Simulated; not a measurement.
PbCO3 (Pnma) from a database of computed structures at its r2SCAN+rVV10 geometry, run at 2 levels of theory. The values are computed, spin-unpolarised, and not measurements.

The r2SCAN input:
```yaml
crystal:
  lattice:
    - [5.9888463022, 0.0, 0.0]
    - [0.0, 5.1737398539, 0.0]
    - [0.0, 0.0, 8.5135472103]
  atoms:
    - { symbol: Pb, position: [0.2551452572, 0.25, 0.4169316057] }
    - { symbol: Pb, position: [0.7448547428, 0.75, 0.5830683943] }
    - { symbol: Pb, position: [0.7551452572, 0.25, 0.0830683943] }
    - { symbol: Pb, position: [0.2448547428, 0.75, 0.9169316057] }
    - { symbol: C, position: [0.4082383226, 0.25, 0.7599851448] }
    - { symbol: C, position: [0.5917616774, 0.75, 0.2400148552] }
    - { symbol: C, position: [0.9082383226, 0.25, 0.7400148552] }
    - { symbol: C, position: [0.0917616774, 0.75, 0.2599851448] }
    - { symbol: O, position: [0.9063791543, 0.0344706979, 0.8160617076] }
    - { symbol: O, position: [0.0936208457, 0.5344706979, 0.1839382924] }
    - { symbol: O, position: [0.4063791543, 0.4655293021, 0.6839382924] }
    - { symbol: O, position: [0.5936208457, 0.9655293021, 0.3160617076] }
    - { symbol: O, position: [0.1009156831, 0.75, 0.411149818] }
    - { symbol: O, position: [0.8990843169, 0.25, 0.588850182] }
    - { symbol: O, position: [0.6009156831, 0.75, 0.088850182] }
    - { symbol: O, position: [0.3990843169, 0.25, 0.911149818] }
    - { symbol: O, position: [0.0936208457, 0.9655293021, 0.1839382924] }
    - { symbol: O, position: [0.9063791543, 0.4655293021, 0.8160617076] }
    - { symbol: O, position: [0.5936208457, 0.5344706979, 0.3160617076] }
    - { symbol: O, position: [0.4063791543, 0.0344706979, 0.6839382924] }
kpoints:
  mp_grid: { grid: [4, 6, 4] }
  band_path:
    path:
      - [0.0, 0.0, 0.0]
      - [0.5, 0.0, 0.0]
      - [0.5, 0.5, 0.0]
      - [0.0, 0.5, 0.0]
      - [0.0, 0.0, 0.5]
      - [0.5, 0.0, 0.5]
      - [0.5, 0.5, 0.5]
      - [0.0, 0.5, 0.5]
      - [0.0, 0.244792, 0.0]
    npoints: 1
hamiltonian:
  xc: r2scan
scf:
  occupations: { method: fixed }
  n_extra_bands: 9
output:
  forces: true
  stress: true
  eigenvalues: true
```

Main results, then, where recorded, the levels near the gap in eV from the Fermi energy (columns number the bands from 0), one row a point of the path (Γ, X, S, Y, Z, U, R, T, Y–Γ (0.51)):
```
Crystal: 20 atoms, lattice volume = 263.790 Å³
Symmetry: 8 space group operations
Space group: Pnma (ITA 62)
```
```
Basis set: ecut = 500 eV, 6705 PW (Γ)
k-points: 36 of 96
SCF converged after 8 iterations
Free energy (F): -55511.740041 eV
Fermi energy:    5.937966 eV
--- Forces (eV/Å), atoms counted from 1 ---
  atom   1  Pb    -0.00214      0.00000      0.00185
  atom   2  Pb      0.00214      0.00000    -0.00185
  atom   3  Pb    -0.00214      0.00000    -0.00185
  atom   4  Pb      0.00214      0.00000      0.00185
  atom   5  C     -0.00115      0.00000      0.00001
  atom   6  C       0.00115      0.00000    -0.00001
  atom   7  C     -0.00115      0.00000    -0.00001
  atom   8  C       0.00115      0.00000      0.00001
  atom   9  O       0.00008      0.05733    -0.03337
  atom  10  O     -0.00008      0.05733      0.03337
  atom  11  O       0.00008    -0.05733      0.03337
  atom  12  O     -0.00008    -0.05733    -0.03337
  atom  13  O     -0.00632      0.00000    -0.06847
  atom  14  O       0.00632      0.00000      0.06847
  atom  15  O     -0.00632      0.00000      0.06847
  atom  16  O       0.00632      0.00000    -0.06847
  atom  17  O     -0.00008    -0.05733      0.03337
  atom  18  O       0.00008    -0.05733    -0.03337
  atom  19  O     -0.00008      0.05733    -0.03337
  atom  20  O       0.00008      0.05733      0.03337
--- Stress (GPa, compression-positive) ---
        1.451008       0.000000       0.000000
        0.000000       1.045304       0.000000
        0.000000       0.000000       1.043533
  P = ⅓ Tr σ = 1.1799 GPa (11.799 kbar)
```
```tsv
band_69	band_70	band_71	band_72	band_73	band_74
-0.291	-0.227	-0.052	3.705	4.632	5.308
-0.379	-0.250	-0.250	4.714	4.714	4.856
-0.324	-0.324	-0.324	5.324	5.324	5.324
-0.391	-0.201	-0.201	4.955	4.955	5.132
-0.515	-0.358	-0.358	4.452	4.452	5.574
-0.457	-0.432	-0.432	4.934	4.934	5.227
-0.387	-0.387	-0.387	5.024	5.024	5.024
-0.425	-0.166	-0.166	4.877	4.877	4.893
-0.429	-0.119	0.017	4.222	4.848	5.498
```

With r2SCAN the valence top lies at Y–Γ (0.51 of the way from Y) and the conduction bottom at Γ, 3.69 eV higher; the smallest vertical gap, at Γ, is 3.76 eV.

HSE06. Against the first input these blocks differ (the band path and keys that only write files left aside):
```yaml
kpoints:
  mp_grid: { grid: [4, 4, 2] }
hamiltonian:
  xc: hse06
```

```
Basis set: ecut = 420 eV, 5161 PW (Γ)
k-points: 18 of 32
Exchange kernel: α = 0.2500, screened, ω = 0.2079 Å⁻¹, Wigner–Seitz truncation, v(0) = 1044.0302 eV·Å³, q-mesh 4×4×2
hybrid outer 1: dexx = +7.599e-2 eV, tail = 2.80e-4 eV
hybrid outer 2: dexx = +3.283e-6 eV, tail = 6.20e-8 eV, Δε = 2.43e-3 eV, ΔF = 4.59e-3 eV/Å
hybrid SCF converged: 2 outer / 12 inner (+3 warm-up)
Free energy (F): -55447.930418 eV
Fermi energy:    5.448461 eV
--- Forces (eV/Å), atoms counted from 1 ---
  atom   1  Pb    -0.00639      0.00000      0.01015
  atom   2  Pb      0.00639      0.00000    -0.01015
  atom   3  Pb    -0.00639      0.00000    -0.01015
  atom   4  Pb      0.00639      0.00000      0.01015
  atom   5  C     -0.02606      0.00000      0.00705
  atom   6  C       0.02606      0.00000    -0.00705
  atom   7  C     -0.02606      0.00000    -0.00705
  atom   8  C       0.02606      0.00000      0.00705
  atom   9  O       0.00519      0.47796    -0.27557
  atom  10  O     -0.00519      0.47796      0.27557
  atom  11  O       0.00519    -0.47796      0.27557
  atom  12  O     -0.00519    -0.47796    -0.27557
  atom  13  O     -0.04806      0.00000    -0.56170
  atom  14  O       0.04806      0.00000      0.56170
  atom  15  O     -0.04806      0.00000      0.56170
  atom  16  O       0.04806      0.00000    -0.56170
  atom  17  O     -0.00519    -0.47796      0.27557
  atom  18  O       0.00519    -0.47796    -0.27557
  atom  19  O     -0.00519      0.47796    -0.27557
  atom  20  O       0.00519      0.47796      0.27557
--- Stress (GPa, compression-positive) ---
        2.924650       0.000000       0.000000
        0.000000      -0.392532       0.000000
        0.000000       0.000000      -0.391350
  P = ⅓ Tr σ = 0.7136 GPa (7.136 kbar)
```
```tsv
band_69	band_70	band_71	band_72	band_73	band_74
-0.568	-0.451	-0.076	4.491	5.367	6.185
-0.592	-0.392	-0.392	5.503	5.503	5.626
-0.361	-0.361	-0.361	6.098	6.098	6.098
-0.419	-0.255	-0.255	5.791	5.791	5.847
-0.866	-0.704	-0.704	5.271	5.271	6.356
-0.807	-0.781	-0.781	5.725	5.725	6.033
-0.416	-0.416	-0.416	5.780	5.780	5.780
-0.479	-0.210	-0.210	5.594	5.594	5.723
-0.776	-0.145	0.000	5.030	5.568	6.408
```

HSE06 gives an indirect gap of 4.49 eV, from Y–Γ (0.50 of the way from Y) to Γ; the least direct gap is 4.57 eV at Γ. With the atoms held, the mean pressure is +0.7 GPa (compression positive). (The program warns that its thresholds are loose for a hybrid's stress.)

The hybrids run on coarser meshes, which limits their stresses and small splittings of levels.

Totals of different functionals can't be compared.

No spin-orbit coupling is included; it can move band edges with weight on the heavy atoms by tenths of an eV.

Cost: 5 timed runs behind this (inputs of 20 atoms) took 17 s to 2.4 min of wall time each (median 67 s), on one NVIDIA H100 GPU, with 2 threads of AMD EPYC 7R13 (Zen 3). Among them: r2SCAN single point, 17 s; r2SCAN+rVV10 relaxation, 80 s; HSE06 single point, 2.4 min. This isn't a like-for-like benchmark. The hosts were shared, so the times are rough. The program was a development build.
